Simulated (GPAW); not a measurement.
The system is Os.

```
Os
1.0
     2.73410    0.00000    0.00000
    -1.36705    2.36780    0.00000
     0.00000    0.00000    4.31970
Os
2
Direct
  0.66667 0.33333 0.75000
  0.33333 0.66667 0.25000
```

- Program: GPAW 26.7.0
- Task: relaxation of cell and atoms
- Functional: PBEsol
- Dispersion: D4
- Potentials or basis: PAW data sets generated in the run's folder for this functional
- Cutoff: 600 eV
- Basis: pw
- k mesh: 8 × 8 × 5
- Occupations: fermi-dirac, width 0.05 eV
- Spin: no spin polarisation

At the start: pressure -10.1 GPa; volume 13.98 Å³/atom.

Problem. How do energy, volume and symmetry change on relaxing?

Solution. Over 4 steps the energy falls by 10.6 meV/atom and the volume is 13.65 Å³/atom (-2.4 %); space group P6_3/mmc (No. 194, to 0.05 Å).

Step by step:
| step | energy change (eV) | largest force (eV/Å) | pressure (GPa) | volume (Å³) |
| --- | --- | --- | --- | --- |
| 1 | 0.0000 | 0.0000 | -10.09 | 27.96 |
| 2 | -0.0202 | 0.0000 | -2.20 | 27.44 |
| 3 | -0.0211 | 0.0000 | 0.07 | 27.30 |
| 4 | -0.0211 | 0.0000 | 0.01 | 27.30 |

Final structure:
```
Os
1.0
     2.71197    0.00000    0.00000
    -1.35599    2.34864    0.00000
     0.00000    0.00000    4.28684
Os
2
Direct
  0.66667 0.33333 0.75000
  0.33333 0.66667 0.25000
```

Caveat: the real-space grid changes only in steps as the cell moves; pairwise dispersion overbinds metals, which lowers pressure and volume.

The PBEsol+D4 cell relaxation behind this (2 atoms in its input) took 44 s of wall time on one thread of Intel Xeon Platinum 8488C (Sapphire Rapids). The host was shared, so the time is rough.
